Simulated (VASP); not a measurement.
**From VASP inputs to the unnamed code: AgRhO2 (strained database structure)**

INCAR

```
NELM = 120
LWAVE = .FALSE.
LASPH = .TRUE.
IBRION = -1
EDIFF = 1E-7
NSW = 0
SIGMA = 0.02
PREC = Accurate
ENCUT = 520
GGA = PE
NBANDS = 27
ISIF = 2
LCHARG = .FALSE.
ISMEAR = -1
LREAL = .FALSE.
```

KPOINTS

```
KPOINTS created by Atomic Simulation Environment
0
Gamma
10 10 10
0 0 0
```

KPOINTS_OPT

```
special points
11
Reciprocal
0.0000000000 0.0000000000 0.0000000000 1
0.5000000000 0.5000000000 0.5000000000 1
0.8197981162 0.1802018838 0.5000000000 1
0.5000000000 -0.1802018838 0.1802018838 1
0.5000000000 0.0000000000 0.0000000000 1
0.3401009419 -0.3401009419 0.0000000000 1
0.6598990581 0.0000000000 0.3401009419 1
0.5000000000 0.0000000000 0.5000000000 1
0.1000000000 0.4000000000 0.4000000000 1
0.4583330000 -0.4895830000 -0.4791670000 1
-0.4010420000 -0.4010420000 -0.0859380000 1
```

POSCAR

```
Ag Rh O
 1.0000000000000000
     1.6156340493214081    0.9327867532876402    6.5464239449999999
    -1.6156340493214081    0.9327867532876402    6.5464239449999999
     0.0000000000000000   -1.8655735065752803    6.5464239449999999
 Ag  Rh  O
   1   1   2
Cartesian
  0.0000000000000000  0.0000000000000000  0.0000000000000000
 -0.0000000000000000 -0.0000000000000000  9.8196359174999994
 -0.0000000000000001 -0.0000000000000001 17.3619404516007307
  0.0000000000000000 -0.0000000000000000  2.2773313833992708
```

VASP ran with the recommended PBE PAW datasets (38 valence electrons in the cell).

Translate these files to an unnamed-code input.



```yaml
crystal:
  lattice:
    - [1.6156340493, 0.9327867533, 6.546423945]
    - [-1.6156340493, 0.9327867533, 6.546423945]
    - [0.0, -1.8655735066, 6.546423945]
  atoms:
    - { symbol: Ag, position: [0.0, 0.0, 0.0] }
    - { symbol: Rh, position: [0.5, 0.5, 0.5] }
    - { symbol: O, position: [0.8840419644, 0.8840419644, 0.8840419644] }
    - { symbol: O, position: [0.1159580356, 0.1159580356, 0.1159580356] }
kpoints:
  mp_grid: { grid: [10, 10, 10] }
  band_path:
    path:
      - [0.0, 0.0, 0.0]
      - [0.5, 0.5, 0.5]
      - [0.8197981162, 0.1802018838, 0.5]
      - [0.5, -0.1802018838, 0.1802018838]
      - [0.5, 0.0, 0.0]
      - [0.3401009419, -0.3401009419, 0.0]
      - [0.6598990581, 0.0, 0.3401009419]
      - [0.5, 0.0, 0.5]
      - [0.1, 0.4, 0.4]
      - [0.458333, -0.489583, -0.479167]
      - [-0.401042, -0.401042, -0.085938]
    npoints: 1
hamiltonian:
  xc: pbe
scf:
  occupations: { method: fermi_dirac, width: 0.02 }
  n_extra_bands: 5
output:
  forces: true
  stress: true
  eigenvalues: true
  write_density: true
  write_potential: true
  elf: true
  volumetric_format: npy
```

Other inputs would serve too.

|  | VASP | unnamed code |
| --- | --- | --- |
| gap between bands v and c | 0.13 eV | 0.14 eV |
| least direct gap | 0.47 eV | 0.47 eV |
| pressure | -12.8 GPa | -12.8 GPa |
| largest force | 0.06 eV/Å | 0.08 eV/Å |

Each program uses its own PAW datasets. VASP's cell holds 38 valence electrons and the unnamed code's 48. The unnamed code's stress includes a Pulay correction; VASP's doesn't.

Run time: the PBE single point behind this (4 atoms in its input) needed 12 min of wall time on one MPI rank of Intel Xeon Platinum 8488C. Launch command: `mpirun -np 1 vasp_std`. The host was shared with other jobs, which can slow a run.
